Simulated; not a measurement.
# LuN (rocksalt): zero-pressure volume and bulk modulus with RPBE

Aim: take the cell of LuN (rocksalt) to zero pressure with RPBE, then fit an equation of state.

Program: an electronic-structure code. Level of theory: DFT RPBE, scalar-relativistic, plane waves, PAW. These are calculated values, not measurements.

1 further run of the same task is left out (for a known fault of the program).

**What was measured.**

“Pressure-induced formation of cubic lutetium hydrides derived from trigonal LuH3”, 2023, arxiv:2304.04310 quotes, for a bulk crystal of LuN: lattice constant a 4.7563 ± 0.0004 Å.

The runs below are set against these values where they give the same quantity.

**1. The starting structure**

Symmetry: Fm-3m, No. 225, cubic system. Conventional cell: a = 4.766 Å, b = 4.766 Å, c = 4.766 Å, α = 90.00°, β = 90.00°, γ = 90.00°. Lu (site symmetry m-3m) is surrounded by 6 N at 2.38 Å. N (site symmetry m-3m) has 6 Lu at 2.38 Å as nearest neighbours.

As a file:

```xyz
2
Lattice="0.0000 2.3830 2.3830 2.3830 0.0000 2.3830 2.3830 2.3830 0.0000" Properties=species:S:1:pos:R:3 pbc="T T T"
Lu    2.3830    2.3830    2.3830
N     0.0000    0.0000    0.0000
```

An earlier run on this cell at PBE gave -0.50 GPa at 13.532 Å³/atom (8×8×8 mesh), a metal on this mesh.

**2. At the given cell**

Contents of input.yaml:

```yaml
crystal:
  lattice:
    - [0.0, 2.3829990674, 2.3829990674]
    - [2.3829990674, 0.0, 2.3829990674]
    - [2.3829990674, 2.3829990674, 0.0]
  atoms:
    - { symbol: Lu, position: [0.5, 0.5, 0.5] }
    - { symbol: "N", position: [0.0, 0.0, 0.0] }
basis:
  ecutwfc: 420
  ecutrho_ratio: 4
kpoints:
  mp_grid: { grid: [8, 8, 8] }
hamiltonian:
  xc: rpbe
scf:
  occupations: { method: gaussian, width: 0.05 }
output:
  forces: true
  stress: true
  eigenvalues: true
```

The run is started by

```bash
> dft run input.yaml --threads 4 --pin off --max-ram 6144MiB --backend cpu --events-out ev --progress --plain --runs-dir out
```

The program printed:

```text
Warning: RAYON_NUM_THREADS=4 ignored (pool sized by the plan → 4); use --threads N
Engine: dft, aarch64-unknown-linux-gnu
Pseudopotentials: kind: paw
Pseudopotential: Lu, paw, valence charge 25, recommended cutoff 420 eV (normal), Lu.paw
Pseudopotential: N, paw, valence charge 5, recommended cutoff 420 eV (normal), N.paw
Functional definition: RPBE
  parameter kappa = 0.804
  parameter beta = 0.06672455060314922
  exchange = rpbe_x(kappa = kappa, mu = beta*pi^2/3)
  correlation = pbe_c(beta = beta)
Crystal: 2 atoms, lattice volume = 27.065 Å³
Basis set: ecut = 420 eV, 531 PW (Γ), exchange–correlation on 48×48×48 points (8 copies of the dense FFT grid, shifted against one another)
Bands: 19, of which v1, the nominal top of the filled ones, is band 15 counted from 1 (14 counted from 0)
Symmetry: 48 space group operations
Space group: Fm-3m (ITA 225), of the structure as read, at distance tolerance 3.0e-5 Å
k-points: 29 of 512
Non-local potential: Lu, projectors of the file, l = 0: 3, l = 1: 2, l = 2: 2, l = 3: 3
Non-local potential: N, projectors of the file, l = 0: 2, l = 1: 2, l = 2: 1
PAW form: soft (Blöchl's): semilocal exchange-correlation on the pseudo side does not see the compensation charge
PAW frozen core: Lu, regenerated for the run's functional, and the local potential with it (the file was generated under x = pbe(κ = 0.804, μ = 0.2195149727645171), c = pbe(β = 0.06672455060314922))
PAW frozen core: N, regenerated for the run's functional, and the local potential with it (the file was generated under x = pbe(κ = 0.804, μ = 0.2195149727645171), c = pbe(β = 0.06672455060314922))
PAW one-centre angular grid: Lu, 590 points (default); XC on 64 Gauss nodes
PAW one-centre angular grid: N, 110 points (default); XC on 64 Gauss nodes
Initial density: superposition of atomic densities (neutral atoms: chi_scale 0, normalization atom), corrected by the library's trained network
Initial wavefunctions: pseudopotential atomic-orbital guess
Functional: x = rpbe, c = pbe(β = 0.06672455060314922)
SCF iter   1: F=—  HF=-15133.643959 eV  |F-HF|=—  |Δ(HF+E_count)|=         —  Δρ=3.37e-3  dr2=2.78e-3  ethr=1.77e-3  ⟨swp⟩=5.2  Hψ=3134  notcnv=0
preconditioner: auto → Kerker (q_TF=auto, 2.776 Å⁻¹)  [metal: Δε(μ)=0.002 eV  Ē_g=14.478 eV  σ=0.050 eV  W_gap=0.02  n_scr=14 (ndim 8)  ℏωp=37.8 eV  f_vac=0.000  D(μ)=0.26/eV (n_scr^D=0)]
SCF iter   2: F=—  HF=-15133.641228 eV  |F-HF|=—  |Δ(HF+E_count)|=   2.73e-3  Δρ=1.78e-3  dr2=5.43e-4  ethr=9.28e-6  ⟨swp⟩=2.8  Hψ=1320  notcnv=0
SCF iter   3: F=—  HF=-15133.641169 eV  |F-HF|=—  |Δ(HF+E_count)|=   5.95e-5  Δρ=7.26e-4  dr2=1.13e-4  ethr=1.81e-6  ⟨swp⟩=2.3  Hψ=899  notcnv=0
SCF iter   4: F=—  HF=-15133.641151 eV  |F-HF|=—  |Δ(HF+E_count)|=   1.74e-5  Δρ=2.68e-4  dr2=1.65e-5  ethr=3.77e-7  ⟨swp⟩=2.7  Hψ=1136  notcnv=0
SCF iter   5: F=—  HF=-15133.641140 eV  |F-HF|=—  |Δ(HF+E_count)|=   1.16e-5  Δρ=1.25e-4  dr2=2.88e-6  ethr=5.51e-8  ⟨swp⟩=3.1  Hψ=1192  notcnv=0
SCF iter   6: F=—  HF=-15133.641144 eV  |F-HF|=—  |Δ(HF+E_count)|=   4.30e-6  Δρ=4.31e-5  dr2=2.78e-7  ethr=9.59e-9  ⟨swp⟩=2.2  Hψ=995  notcnv=0
SCF iter   7: F=-15133.641144 eV  HF=-15133.641144 eV  |F-HF|=1.33e-8  |Δ(HF+E_count)|=   9.57e-8  Δρ=1.91e-5  dr2=4.47e-8  ethr=3.33e-10  ⟨swp⟩=8.6  Hψ=3367  notcnv=0
SCF 1 converged in 7 iterations: F = -15133.641144 eV  dr2 = 4.47e-8
SCF converged after 7 iterations
Free energy (F): -15133.641144 eV
Harris-Foulkes:  -15133.641144 eV  (|F-HF|=1.33e-8)
Internal energy: -15133.640843 eV  (E = F + TS)
E sigma→0 (E₀):  -15133.640994 eV
Entropy (-TS):   -0.000301 eV (-0.150 meV/atom)
Fermi energy:    16.794389 eV
--- Per-component energies (eV) ---
  E_band       = 154.771250
  E_kinetic    = 552.946309
  E_local      = -6176.833456  (includes V_loc(G=0)·N_el)
  E_nonlocal   = 617.742003
  E_hartree    = 2581.916109
  E_xc         = -281.704137
  E_vxc        = -338.522437  (∫ρ·V_xc dr)
  E_paw        = -7513.951241  (= ΣΔE_a)
  E_vpaw       = 335.621287  (= ΣTr[D̂ρ^β])
  E_aug_tail   = 0.000166  (compensation charges beyond the density's cutoff)
  E_ewald      = -4913.576649
  E_core_change = -0.179948  (= ΣΔE_core)
  E_smearing   = -0.000301  (= −TS)
  E_closure    = -0.000000  (closes the sum)
  Σ components = -15133.641144   (vs F -15133.641144, Δ=0.00e0)
--- Forces (eV/Å), atoms counted from 1 ---
  atom   1  Lu     0.00000000     0.00000000     0.00000000
  atom   2  N     -0.00000000     0.00000000    -0.00000000
  max |Σ_I F_I| component: 9.41e-29 eV/Å
--- Stress (GPa, compression-positive) ---
        3.747017       0.000000       0.000000
        0.000000       3.747017      -0.000000
       -0.000000      -0.000000       3.747017
  P = ⅓ Tr σ = 3.7470 GPa (37.470 kbar)
--- Band table (eV; the first three rows and the last of 29) ---
  k-point 0: bands = ["-37.8503", "-8.3051", "-8.3051", "-8.3051", "2.7258", "13.1619", "13.1619", "13.1619", "13.3436", "13.5171", "13.5171", "13.5171", "16.8098", "16.8098", "16.8098", "20.0537", "20.0537", "20.0537", "20.1626"]
  k-point 1: bands = ["-37.8436", "-8.4368", "-8.3156", "-8.3156", "3.0004", "13.0966", "13.1793", "13.1793", "13.3531", "13.4998", "13.4998", "13.5177", "15.7483", "16.2472", "16.2472", "20.1283", "20.4868", "20.4868", "21.2472"]
  k-point 2: bands = ["-37.8275", "-8.7375", "-8.3407", "-8.3407", "3.6785", "12.7944", "13.2393", "13.2393", "13.3777", "13.4627", "13.4627", "13.5192", "14.2574", "15.2469", "15.2469", "20.5509", "21.5827", "21.5827", "22.9969"]
  k-point 28: bands = ["-37.7897", "-8.7674", "-8.7674", "-8.6010", "4.0392", "13.0751", "13.3647", "13.3647", "13.4549", "13.4549", "13.4726", "13.5097", "14.3558", "14.5405", "14.5405", "21.0368", "21.0368", "24.8890", "25.5805"]
```

It took 0.91 s on 4 threads of Arm Neoverse N1, shared host; peak memory 0.29 GiB.

Result: volume 13.532 Å³/atom, pressure 3.75 GPa, no gap.

**3. Stepping to 13.870 Å³/atom**

input.yaml: that of step 2 with these lines changed.

```diff
@@ -2,5 +2,5 @@
   lattice:
-    - [0.0, 2.3829990674, 2.3829990674]
-    - [2.3829990674, 0.0, 2.3829990674]
-    - [2.3829990674, 2.3829990674, 0.0]
+    - [0.0, 2.4026786294, 2.4026786294]
+    - [2.4026786294, 0.0, 2.4026786294]
+    - [2.4026786294, 2.4026786294, 0.0]
   atoms:
```

The run is started by

```bash
> dft run input.yaml --threads 4 --pin off --max-ram 6144MiB --backend cpu --events-out ev --progress --plain --runs-dir out
```

The program printed:

```text
Warning: RAYON_NUM_THREADS=4 ignored (pool sized by the plan → 4); use --threads N
[... 9 set-up lines as earlier in the session ...]
Crystal: 2 atoms, lattice volume = 27.741 Å³
Basis set: ecut = 420 eV, 537 PW (Γ), exchange–correlation on 48×48×48 points (8 copies of the dense FFT grid, shifted against one another)
Bands: 19, of which v1, the nominal top of the filled ones, is band 15 counted from 1 (14 counted from 0)
[... 2 set-up lines as earlier in the session ...]
k-points: 29 of 512
[... 10 set-up lines as earlier in the session ...]
SCF iter   1: F=—  HF=-15133.651317 eV  |F-HF|=—  |Δ(HF+E_count)|=         —  Δρ=3.57e-3  dr2=3.47e-3  ethr=1.77e-3  ⟨swp⟩=5.3  Hψ=3109  notcnv=0
preconditioner: auto → none  [insulator: Δε(μ)=0.090 eV  Ē_g=14.398 eV  σ=0.050 eV  W_gap=0.80  n_scr=14 (ndim 8)  ℏωp=37.3 eV  f_vac=0.000  D(μ)=0.12/eV (n_scr^D=0)  ε∞_Penn≈7.7]
SCF iter   2: F=—  HF=-15133.648256 eV  |F-HF|=—  |Δ(HF+E_count)|=   3.06e-3  Δρ=1.39e-3  dr2=3.97e-4  ethr=1.16e-5  ⟨swp⟩=2.7  Hψ=1308  notcnv=0
SCF iter   3: F=—  HF=-15133.648261 eV  |F-HF|=—  |Δ(HF+E_count)|=   4.91e-6  Δρ=4.63e-4  dr2=3.39e-5  ethr=1.32e-6  ⟨swp⟩=2.1  Hψ=933  notcnv=0
SCF iter   4: F=—  HF=-15133.648246 eV  |F-HF|=—  |Δ(HF+E_count)|=   1.52e-5  Δρ=1.43e-4  dr2=2.13e-6  ethr=1.13e-7  ⟨swp⟩=3.3  Hψ=1266  notcnv=0
SCF iter   5: F=—  HF=-15133.648245 eV  |F-HF|=—  |Δ(HF+E_count)|=   1.06e-6  Δρ=3.04e-5  dr2=2.17e-7  ethr=7.09e-9  ⟨swp⟩=3.2  Hψ=1246  notcnv=0
SCF iter   6: F=-15133.648245 eV  HF=-15133.648245 eV  |F-HF|=1.36e-9  |Δ(HF+E_count)|=   3.89e-8  Δρ=7.61e-6  dr2=4.89e-9  ethr=3.33e-10  ⟨swp⟩=8.2  Hψ=3331  notcnv=0
SCF 1 converged in 6 iterations: F = -15133.648245 eV  dr2 = 4.89e-9
SCF converged after 6 iterations
Free energy (F): -15133.648245 eV
Harris-Foulkes:  -15133.648245 eV  (|F-HF|=1.36e-9)
Internal energy: -15133.647989 eV  (E = F + TS)
E sigma→0 (E₀):  -15133.648117 eV
Entropy (-TS):   -0.000256 eV (-0.128 meV/atom)
Fermi energy:    16.362979 eV
--- Per-component energies (eV) ---
  E_band       = 139.787114
  E_kinetic    = 551.306239
  E_local      = -6241.057946  (includes V_loc(G=0)·N_el)
  E_nonlocal   = 617.881269
  E_hartree    = 2606.765475
  E_xc         = -281.205828
  E_vxc        = -337.835893  (∫ρ·V_xc dr)
  E_paw        = -7513.826271  (= ΣΔE_a)
  E_vpaw       = 335.964695  (= ΣTr[D̂ρ^β])
  E_aug_tail   = 0.000156  (compensation charges beyond the density's cutoff)
  E_ewald      = -4873.331135
  E_core_change = -0.179948  (= ΣΔE_core)
  E_smearing   = -0.000256  (= −TS)
  E_closure    = 0.000000  (closes the sum)
  Σ components = -15133.648245   (vs F -15133.648245, Δ=0.00e0)
--- Forces (eV/Å), atoms counted from 1 ---
  atom   1  Lu     0.00000000    -0.00000000    -0.00000000
  atom   2  N     -0.00000000    -0.00000000    -0.00000000
  max |Σ_I F_I| component: 1.20e-28 eV/Å
--- Stress (GPa, compression-positive) ---
       -0.275853      -0.000000      -0.000000
        0.000000      -0.275853       0.000000
       -0.000000       0.000000      -0.275853
  P = ⅓ Tr σ = -0.2759 GPa (-2.759 kbar)
--- Band table (eV; the first three rows and the last of 29) ---
  k-point 0: bands = ["-38.3927", "-8.8583", "-8.8583", "-8.8583", "2.3837", "12.6551", "12.6551", "12.6551", "12.8133", "12.9762", "12.9762", "12.9762", "16.3377", "16.3377", "16.3377", "19.4972", "19.5804", "19.5804", "19.5804"]
  k-point 1: bands = ["-38.3868", "-8.9775", "-8.8680", "-8.8680", "2.6427", "12.5992", "12.6730", "12.6730", "12.8224", "12.9601", "12.9601", "12.9767", "15.2747", "15.7944", "15.7944", "19.6237", "20.0006", "20.0006", "20.6075"]
  k-point 2: bands = ["-38.3725", "-9.2510", "-8.8914", "-8.8914", "3.2843", "12.3469", "12.7330", "12.7330", "12.8457", "12.9255", "12.9255", "12.9781", "13.7663", "14.8231", "14.8231", "20.0343", "21.0646", "21.0646", "22.3390"]
  k-point 28: bands = ["-38.3390", "-9.2816", "-9.2816", "-9.1279", "3.6523", "12.6013", "12.8384", "12.8384", "12.9188", "12.9188", "12.9332", "12.9702", "13.9079", "14.0970", "14.0970", "20.5290", "20.5290", "24.2074", "24.9307"]
```

Wall time 0.87 s (4 threads of Arm Neoverse N1, shared host); peak memory 0.3 GiB.

This gives: volume 13.870 Å³/atom, pressure -0.28 GPa, mesh gap 0.05 eV.

**4. Stepping to 13.846 Å³/atom**

input.yaml: that of step 3 with these lines changed.

```diff
@@ -2,5 +2,5 @@
   lattice:
-    - [0.0, 2.4026786294, 2.4026786294]
-    - [2.4026786294, 0.0, 2.4026786294]
-    - [2.4026786294, 2.4026786294, 0.0]
+    - [0.0, 2.4012517004, 2.4012517004]
+    - [2.4012517004, 0.0, 2.4012517004]
+    - [2.4012517004, 2.4012517004, 0.0]
   atoms:
```

The run is started by

```bash
> dft run input.yaml --threads 4 --pin off --max-ram 6144MiB --backend cpu --events-out ev --progress --plain --runs-dir out
```

The program printed:

```text
Warning: RAYON_NUM_THREADS=4 ignored (pool sized by the plan → 4); use --threads N
[... 9 set-up lines as earlier in the session ...]
Crystal: 2 atoms, lattice volume = 27.691 Å³
Basis set: ecut = 420 eV, 537 PW (Γ), exchange–correlation on 48×48×48 points (8 copies of the dense FFT grid, shifted against one another)
Bands: 19, of which v1, the nominal top of the filled ones, is band 15 counted from 1 (14 counted from 0)
[... 2 set-up lines as earlier in the session ...]
k-points: 29 of 512
[... 10 set-up lines as earlier in the session ...]
SCF iter   1: F=—  HF=-15133.651361 eV  |F-HF|=—  |Δ(HF+E_count)|=         —  Δρ=3.56e-3  dr2=3.45e-3  ethr=1.77e-3  ⟨swp⟩=5.2  Hψ=3107  notcnv=0
preconditioner: auto → none  [insulator: Δε(μ)=0.084 eV  Ē_g=14.403 eV  σ=0.050 eV  W_gap=0.76  n_scr=14 (ndim 8)  ℏωp=37.3 eV  f_vac=0.000  D(μ)=0.13/eV (n_scr^D=0)  ε∞_Penn≈7.7]
SCF iter   2: F=—  HF=-15133.648357 eV  |F-HF|=—  |Δ(HF+E_count)|=   3.00e-3  Δρ=1.39e-3  dr2=3.97e-4  ethr=1.15e-5  ⟨swp⟩=2.6  Hψ=1310  notcnv=0
SCF iter   3: F=—  HF=-15133.648362 eV  |F-HF|=—  |Δ(HF+E_count)|=   5.54e-6  Δρ=4.65e-4  dr2=3.44e-5  ethr=1.32e-6  ⟨swp⟩=2.1  Hψ=931  notcnv=0
SCF iter   4: F=—  HF=-15133.648346 eV  |F-HF|=—  |Δ(HF+E_count)|=   1.61e-5  Δρ=1.42e-4  dr2=2.09e-6  ethr=1.15e-7  ⟨swp⟩=3.2  Hψ=1259  notcnv=0
SCF iter   5: F=—  HF=-15133.648345 eV  |F-HF|=—  |Δ(HF+E_count)|=   1.02e-6  Δρ=2.92e-5  dr2=1.98e-7  ethr=6.98e-9  ⟨swp⟩=3.1  Hψ=1232  notcnv=0
SCF iter   6: F=-15133.648345 eV  HF=-15133.648345 eV  |F-HF|=2.45e-9  |Δ(HF+E_count)|=   3.83e-8  Δρ=7.39e-6  dr2=4.49e-9  ethr=3.33e-10  ⟨swp⟩=8.1  Hψ=3287  notcnv=0
SCF 1 converged in 6 iterations: F = -15133.648345 eV  dr2 = 4.49e-9
SCF converged after 6 iterations
Free energy (F): -15133.648345 eV
Harris-Foulkes:  -15133.648345 eV  (|F-HF|=2.45e-9)
Internal energy: -15133.648075 eV  (E = F + TS)
E sigma→0 (E₀):  -15133.648210 eV
Entropy (-TS):   -0.000271 eV (-0.135 meV/atom)
Fermi energy:    16.393856 eV
--- Per-component energies (eV) ---
  E_band       = 140.862624
  E_kinetic    = 551.421539
  E_local      = -6236.434870  (includes V_loc(G=0)·N_el)
  E_nonlocal   = 617.874602
  E_hartree    = 2604.975512
  E_xc         = -281.240996
  E_vxc        = -337.884390  (∫ρ·V_xc dr)
  E_paw        = -7513.836989  (= ΣΔE_a)
  E_vpaw       = 335.936904  (= ΣTr[D̂ρ^β])
  E_aug_tail   = 0.000157  (compensation charges beyond the density's cutoff)
  E_ewald      = -4876.227082
  E_core_change = -0.179948  (= ΣΔE_core)
  E_smearing   = -0.000271  (= −TS)
  E_closure    = 0.000000  (closes the sum)
  Σ components = -15133.648345   (vs F -15133.648345, Δ=0.00e0)
--- Forces (eV/Å), atoms counted from 1 ---
  atom   1  Lu     0.00000000    -0.00000000     0.00000000
  atom   2  N     -0.00000000     0.00000000     0.00000000
  max |Σ_I F_I| component: 1.15e-28 eV/Å
--- Stress (GPa, compression-positive) ---
        0.002231       0.000000      -0.000000
       -0.000000       0.002231       0.000000
       -0.000000       0.000000       0.002231
  P = ⅓ Tr σ = 0.0022 GPa (0.022 kbar)
--- Band table (eV; the first three rows and the last of 29) ---
  k-point 0: bands = ["-38.3537", "-8.8186", "-8.8186", "-8.8186", "2.4082", "12.6916", "12.6916", "12.6916", "12.8514", "13.0150", "13.0150", "13.0150", "16.3715", "16.3715", "16.3715", "19.5448", "19.6143", "19.6143", "19.6143"]
  k-point 1: bands = ["-38.3478", "-8.9387", "-8.8284", "-8.8284", "2.6683", "12.6351", "12.7094", "12.7094", "12.8606", "12.9988", "12.9988", "13.0156", "15.3086", "15.8267", "15.8267", "19.6600", "20.0355", "20.0355", "20.6530"]
  k-point 2: bands = ["-38.3334", "-9.2141", "-8.8519", "-8.8519", "3.3125", "12.3792", "12.7695", "12.7695", "12.8839", "12.9641", "12.9641", "13.0170", "13.8013", "14.8533", "14.8533", "20.0713", "21.1017", "21.1017", "22.3860"]
  k-point 28: bands = ["-38.2996", "-9.2446", "-9.2446", "-9.0901", "3.6800", "12.6357", "12.8763", "12.8763", "12.9573", "12.9573", "12.9719", "13.0090", "13.9397", "14.1287", "14.1287", "20.5654", "20.5654", "24.2561", "24.9772"]
```

It took 0.87 s on 4 threads of Arm Neoverse N1, shared host; peak memory 0.29 GiB.

In short: volume 13.846 Å³/atom, pressure 0.00 GPa, gap on the mesh 0.04 eV.

**5. Volume × 0.98 of the new zero**

input.yaml: that of step 4 with these lines changed.

```diff
@@ -2,5 +2,5 @@
   lattice:
-    - [0.0, 2.4012517004, 2.4012517004]
-    - [2.4012517004, 0.0, 2.4012517004]
-    - [2.4012517004, 2.4012517004, 0.0]
+    - [0.0, 2.3851354316, 2.3851354316]
+    - [2.3851354316, 0.0, 2.3851354316]
+    - [2.3851354316, 2.3851354316, 0.0]
   atoms:
```

The run is started by

```bash
> dft run input.yaml --threads 4 --pin off --max-ram 6144MiB --backend cpu --events-out ev --progress --plain --runs-dir out
```

The program printed:

```text
Warning: RAYON_NUM_THREADS=4 ignored (pool sized by the plan → 4); use --threads N
[... 9 set-up lines as earlier in the session ...]
Crystal: 2 atoms, lattice volume = 27.137 Å³
Basis set: ecut = 420 eV, 531 PW (Γ), exchange–correlation on 48×48×48 points (8 copies of the dense FFT grid, shifted against one another)
Bands: 19, of which v1, the nominal top of the filled ones, is band 15 counted from 1 (14 counted from 0)
[... 2 set-up lines as earlier in the session ...]
k-points: 29 of 512
[... 10 set-up lines as earlier in the session ...]
SCF iter   1: F=—  HF=-15133.645650 eV  |F-HF|=—  |Δ(HF+E_count)|=         —  Δρ=3.40e-3  dr2=2.88e-3  ethr=1.77e-3  ⟨swp⟩=5.2  Hψ=3130  notcnv=0
preconditioner: auto → Kerker (q_TF=auto, 2.774 Å⁻¹)  [metal: Δε(μ)=0.012 eV  Ē_g=14.469 eV  σ=0.050 eV  W_gap=0.14  n_scr=14 (ndim 8)  ℏωp=37.7 eV  f_vac=0.000  D(μ)=0.26/eV (n_scr^D=0)]
SCF iter   2: F=—  HF=-15133.642723 eV  |F-HF|=—  |Δ(HF+E_count)|=   2.93e-3  Δρ=1.79e-3  dr2=5.46e-4  ethr=9.60e-6  ⟨swp⟩=2.9  Hψ=1356  notcnv=0
SCF iter   3: F=—  HF=-15133.642672 eV  |F-HF|=—  |Δ(HF+E_count)|=   5.08e-5  Δρ=7.74e-4  dr2=1.25e-4  ethr=1.82e-6  ⟨swp⟩=2.1  Hψ=833  notcnv=0
SCF iter   4: F=—  HF=-15133.642646 eV  |F-HF|=—  |Δ(HF+E_count)|=   2.59e-5  Δρ=2.75e-4  dr2=1.76e-5  ethr=4.18e-7  ⟨swp⟩=2.7  Hψ=1124  notcnv=0
SCF iter   5: F=—  HF=-15133.642633 eV  |F-HF|=—  |Δ(HF+E_count)|=   1.32e-5  Δρ=1.27e-4  dr2=3.07e-6  ethr=5.88e-8  ⟨swp⟩=3.1  Hψ=1166  notcnv=0
SCF iter   6: F=—  HF=-15133.642637 eV  |F-HF|=—  |Δ(HF+E_count)|=   4.40e-6  Δρ=4.96e-5  dr2=3.60e-7  ethr=1.02e-8  ⟨swp⟩=2.1  Hψ=991  notcnv=0
SCF iter   7: F=-15133.642638 eV  HF=-15133.642638 eV  |F-HF|=4.44e-8  |Δ(HF+E_count)|=   9.73e-8  Δρ=2.51e-5  dr2=7.70e-8  ethr=3.33e-10  ⟨swp⟩=8.7  Hψ=3485  notcnv=0
SCF 1 converged in 7 iterations: F = -15133.642638 eV  dr2 = 7.70e-8
SCF converged after 7 iterations
Free energy (F): -15133.642638 eV
Harris-Foulkes:  -15133.642638 eV  (|F-HF|=4.44e-8)
Internal energy: -15133.642322 eV  (E = F + TS)
E sigma→0 (E₀):  -15133.642480 eV
Entropy (-TS):   -0.000316 eV (-0.158 meV/atom)
Fermi energy:    16.746906 eV
--- Per-component energies (eV) ---
  E_band       = 153.125374
  E_kinetic    = 552.766611
  E_local      = -6183.854936  (includes V_loc(G=0)·N_el)
  E_nonlocal   = 617.750848
  E_hartree    = 2584.631399
  E_xc         = -281.649528
  E_vxc        = -338.447167  (∫ρ·V_xc dr)
  E_paw        = -7513.931371  (= ΣΔE_a)
  E_vpaw       = 335.668521  (= ΣTr[D̂ρ^β])
  E_aug_tail   = 0.000165  (compensation charges beyond the density's cutoff)
  E_ewald      = -4909.175561
  E_core_change = -0.179948  (= ΣΔE_core)
  E_smearing   = -0.000316  (= −TS)
  E_closure    = -0.000000  (closes the sum)
  Σ components = -15133.642638   (vs F -15133.642638, Δ=0.00e0)
--- Forces (eV/Å), atoms counted from 1 ---
  atom   1  Lu     0.00000000    -0.00000000     0.00000000
  atom   2  N     -0.00000000    -0.00000000    -0.00000000
  max |Σ_I F_I| component: 1.24e-28 eV/Å
--- Stress (GPa, compression-positive) ---
        3.290887      -0.000000      -0.000000
       -0.000000       3.290887       0.000000
       -0.000000      -0.000000       3.290887
  P = ⅓ Tr σ = 3.2909 GPa (32.909 kbar)
--- Band table (eV; the first three rows and the last of 29) ---
  k-point 0: bands = ["-37.9098", "-8.3658", "-8.3658", "-8.3658", "2.6881", "13.1064", "13.1064", "13.1064", "13.2854", "13.4577", "13.4577", "13.4577", "16.7577", "16.7577", "16.7577", "20.0017", "20.0017", "20.0017", "20.0894"]
  k-point 1: bands = ["-37.9032", "-8.4962", "-8.3762", "-8.3762", "2.9610", "13.0421", "13.1238", "13.1238", "13.2949", "13.4405", "13.4405", "13.4583", "15.6960", "16.1972", "16.1972", "20.0731", "20.4334", "20.4334", "21.1765"]
  k-point 2: bands = ["-37.8874", "-8.7938", "-8.4012", "-8.4012", "3.6349", "12.7455", "13.1839", "13.1839", "13.3193", "13.4037", "13.4037", "13.4598", "14.2031", "15.2001", "15.2001", "20.4942", "21.5258", "21.5258", "22.9245"]
  k-point 28: bands = ["-37.8500", "-8.8237", "-8.8237", "-8.6588", "3.9966", "13.0235", "13.3070", "13.3070", "13.3960", "13.3960", "13.4134", "13.4504", "14.3061", "14.4916", "14.4916", "20.9810", "20.9810", "24.8140", "25.5091"]
```

Wall time 0.91 s (4 threads of Arm Neoverse N1, shared host); peak memory 0.3 GiB.

Result: volume 13.569 Å³/atom, pressure 3.29 GPa, no gap.

(Continued in part 2 of 2.)
